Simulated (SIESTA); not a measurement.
**ZrO2 under changes of volume**

One of the cells (12.869 Å³/atom); the others are scaled copies at fixed shape and fractional positions:

```
Zr O
1.0
     4.86771    0.00000    0.00000
     0.00000    4.86771    0.00000
     0.00000    0.00000    3.25880
Zr O
2 4
Direct
  0.50000 0.50000 0.50000
  0.00000 0.00000 0.00000
  0.30560 0.69440 0.00000
  0.80560 0.80560 0.50000
  0.19440 0.19440 0.50000
  0.69440 0.30560 0.00000
```

Measurements of this composition are mostly on another form, of space group No. 14.

| Item | Value |
| --- | --- |
| Program | SIESTA 5.4.2 |
| Functional | LDA |
| Potentials or basis | PseudoDojo 0.4 standard (LDA files) |
| Basis | DZP (energy shift 0.003 Ry; two zetas on semicore shells) |
| Grid cutoff | 800 Ry |
| Energy shift | 0.003 Ry |
| k mesh | 4 × 4 × 6 |
| Occupations | fermi-dirac, width 0.05 eV |
| Spin | no spin polarisation |

| volume (Å³/atom) | energy over the lowest point (meV/atom) | pressure (GPa) | gap on the mesh (eV) | largest force (eV/Å) |
| --- | --- | --- | --- | --- |
| 12.097 | 25.76 | 13.2 | 3.47 | 0.173 |
| 12.355 | 9.03 | 7.7 | 3.41 | 0.098 |
| 12.612 | 0.71 | 2.7 | 3.35 | 0.027 |
| 12.869 | 0.00 | -1.8 | 3.29 | 0.036 |
| 13.127 | 6.15 | -5.8 | 3.23 | 0.100 |
| 13.384 | ? | ? | ? | ? |
| 13.641 | 36.35 | -12.7 | 3.11 | 0.209 |

Question: What does the run at 13.384 Å³/atom give?

Answer: Energy over the lowest point 18.48 meV/atom; pressure -9.5 GPa; gap on the mesh 3.17 eV; largest force 0.153 eV/Å.

Worked out: A Birch-Murnaghan fit of order 3 (a polynomial in V^(-2/3)) to the other rows has its minimum at 12.77 Å³/atom with B0 = V·E''(V) = 220 GPa and B' = 4.0 at fixed shape and positions, which overstates the stiffness. It gives 18.46 meV/atom at 13.384 Å³/atom, against the run's 18.48, and -dE/dV = -9.5 GPa, against -9.5. A straight line through the other rows of the gap, of slope -3 eV per unit of ln V, gives 3.17 eV, against the run's 3.17.

Energies are extrapolated to zero smearing.

Caveats: the basis of atomic orbitals isn't converged, which shifts pressures, moduli and gaps.

A mesh can miss the band edges. Spin-orbit coupling on Zr is left out.

Time and hardware: 6 of the runs behind this (LDA single point; inputs of 6 atoms) needed 1.9 to 2.2 min of wall time each (median 2 min), on one thread of Arm Neoverse V1. Launch command of the longest: `siesta ZrO2.fdf > ZrO2.out 2>&1`. The hosts were shared with other jobs.
